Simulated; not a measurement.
# InRh: the effect of functional

The system is InRh.

```xyz
2
Lattice="3.2381 0.0000 0.0000 0.0000 3.2381 0.0000 0.0000 0.0000 3.2381" Properties=species:S:1:pos:R:3 pbc="T T T"
In    1.6190    1.6190    1.6190
Rh    0.0000    0.0000    0.0000
```

The cell isn't the ideal one: volume scaled by 1.04.

Alike in all runs:

| Item | Value |
| --- | --- |
| Program | unnamed code |
| Task | single point |
| Potentials or basis | built-in PAW |
| k mesh | 8 × 8 × 8 |
| Occupations | fermi-dirac, width 0.05 eV |
| Spin | no spin polarisation |

| functional | cutoff | pressure (GPa) |
| --- | --- | --- |
| LDA | 420 eV (not typed: the program's choice for these potentials) | ? |
| PBEsol | 420 eV (not typed: the program's choice for these potentials) | -7.1 |
| r2SCAN | 500 eV (not typed: the program's choice for these potentials) | -5.0 |

Problem. What does the run with functional LDA give?

Solution. Pressure -11.4 GPa.

Caveats: the PAW data sets come from PBE, with cores solved anew for the run's functional, which leaves a small shift of forces and pressure.

Wall times with 2 atoms in the input: LDA single point, 2.9 s; PBEsol single point, 4.1 s; r2SCAN single point, 6.6 s. They ran on 2 threads of Intel Xeon at 2.5 GHz (Skylake/Cascade Lake). The times give a sense of scale, and aren't a controlled comparison. The hosts were shared, and the program was a development build.
